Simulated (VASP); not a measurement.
## TiBeB under changes of volume

One of the cells (9.945 Å³/atom); the others are scaled copies at fixed shape and fractional positions:

```xyz
3
Lattice="3.2999 0.0000 0.0000 -1.6500 2.8578 0.0000 0.0000 0.0000 3.1637" Properties=species:S:1:pos:R:3 pbc="T T T"
Ti    0.0000    0.0000    0.0000
B     1.6500    0.9526    1.5819
Be    0.0000    1.9052    1.5819
```

The cell comes from a database or a generator and needn't be the stable form of this composition.

```yaml
Program: VASP 6.6.1
Functional: PBE
Potentials_or_basis: VASP PAW PBE potentials, release 64 (Ti_sv, B, Be)
Cutoff: 520 eV
k_mesh: 9 × 9 × 8
Occupations: fermi-dirac, width 0.05 eV
Spin: no spin polarisation
```

```tsv
volume (Å³/atom)	energy over the lowest point (meV/atom)	pressure (GPa)
9.165	20.61	12.7
9.360	?	?
9.555	0.55	3.9
9.945	0.00	-3.3
10.140	5.94	-6.5
10.335	15.53	-9.3
```

Task: What does the run at 9.360 Å³/atom give?

Result: Energy over the lowest point 7.90 meV/atom; pressure 8.1 GPa.

Worked out: A Birch-Murnaghan fit of order 3 (a polynomial in V^(-2/3)) to the other rows has its minimum at 9.76 Å³/atom with B0 = V·E''(V) = 181 GPa and B' = 3.8 at fixed shape and positions, which overstates the stiffness. It gives 7.90 meV/atom at 9.360 Å³/atom, against the run's 7.90, and -dE/dV = 8.2 GPa, against 8.1.

Energies are extrapolated to zero smearing.

Run times: 6 timed runs behind this (PBE equation of state; inputs of 3 atoms) needed 14 to 37 s of wall time each (median 24 s), on one MPI rank of Intel Xeon Platinum 8488C (Sapphire Rapids). Launch command: `mpirun -np 1 vasp_std > vasp.out`. The hosts were shared with other jobs, which can slow a run.
